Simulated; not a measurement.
Here are 2 structures of Mg₂SnO₄, each relaxed with r2SCAN. (Simulation; spin polarisation is off.)

- database Imma (14 atoms): the symmetry is Imma (No. 74, orthorhombic); conventional cell a = 6.045 Å, b = 6.216 Å, c = 8.597 Å, 11.54 Å³ an atom. Mg has 4 O at 1.99–2.02 Å; Mg has 6 O at 2.09–2.12 Å; Sn has 6 O at 2.03–2.10 Å; O has 2 Mg at 2.02–2.12 Å and 2 Sn at 2.10 Å; O has 3 Mg at 1.99–2.09 Å and 1 Sn at 2.03 Å.
- database Fd-3m (14 atoms): it is cubic, Fd-3m (No. 227); conventional cell a = 8.572 Å, 11.25 Å³ an atom. Around Mg lie 6 O at 2.08 Å; around Sn lie 4 O at 1.97 Å; around O lie 1 Sn at 1.97 Å and 3 Mg at 2.08 Å.

Question: Which is lowest in energy with r2SCAN, and by how much?

Answer: Among these cells the lowest with r2SCAN is database Imma (14 atoms), 28 meV an atom below the next, database Fd-3m (14 atoms). Other structures, not computed here, could lie lower.

Question: Does the order change among the functionals that relaxed these cells?

Answer: Not for the lowest cell. PBE agrees on the lowest cell. PBE: database Imma (14 atoms) 0, database Fd-3m (14 atoms) 27 meV an atom.

Question: What gaps does HSE06 give on these cells?

Answer: database Imma (14 atoms): 4.48 d (Γ); database Fd-3m (14 atoms): 3.77 d (Γ) (eV; d direct, i indirect).

Question: What gaps does PBE give on these cells?

Answer: database Imma (14 atoms): 2.85 d (Γ); database Fd-3m (14 atoms): 2.15 d (Γ) (eV; d direct, i indirect).

No spin-orbit coupling is included; it can move band edges with weight on the heavy atoms by tenths of an eV.

The meshes of the hybrids are coarse, so their gaps aren't converged to the digits shown.

Cost: 12 timed runs behind this (inputs of 14 atoms) needed 6.5 s to 1.9 min of wall time each (median 20 s), on one NVIDIA H100 GPU, with 2 threads of AMD EPYC 7R13 (Zen 3). Of these: PBE band structure (2 runs), 6.5 to 12 s each; r2SCAN single point (2 runs), 12 to 14 s each; PBE relaxation (2 runs), 8.7 to 25 s each; r2SCAN relaxation (2 runs), 15 to 33 s each; HSE06 single point (2 runs), 66 s to 1.8 min each. This isn't a like-for-like benchmark. The hosts were shared, so the times are rough. The program was a development build.
